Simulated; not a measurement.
Input of a run:

input.yaml

```yaml
crystal:
  lattice:
    - [4.61507137, 0.0, 0.0]
    - [0.0, 2.9551944, 0.0]
    - [0.0, 0.0, 4.947513]
  atoms:
    - { symbol: Au, position: [0.75, 0.5, 0.67588952] }
    - { symbol: Au, position: [0.25, 0.5, 0.32411048] }
    - { symbol: Ti, position: [0.75, 0.0, 0.17980949] }
    - { symbol: Ti, position: [0.25, 0.0, 0.82019051] }
hamiltonian:
  xc: r2scan
  pseudopotentials: { kind: paw }
kpoints:
  mp_grid: { grid: [6, 9, 6] }
scf:
  occupations: { method: fermi_dirac, width: 0.05 }
output:
  forces: true
  stress: true
  eigenvalues: true
relax:
  f_tol: 0.01
  max_steps: 40
  cell: { stress_tol: 0.05, p_target: 5.0 }
```

Potentials or basis: built-in PAW.

Command:

```bash
$ dft run input.yaml --threads 2 --pin off --max-ram 5632MiB --backend cpu --events-out ev --progress --plain --runs-dir out
```

(1) What does it give for the band gap on the k mesh?

(2) Estimate the relaxed cell.

(3) Estimate the space group after relaxing (to 0.05 Å).

Results:

(1) none (metal or under the smearing width).

(2) a = 4.623 Å, b = 2.853 Å, c = 4.895 Å, α = 90.00°, β = 90.00°, γ = 90.00°.

(3) Pmma (No. 51).

Time and hardware: the r2SCAN cell relaxation behind this (4 atoms in its input) needed 75 s of wall time on 2 threads of AMD EPYC 7R43 (Zen 3), with a peak memory of 0.7 GiB. The host was shared, so the time is rough. The program was a development build.
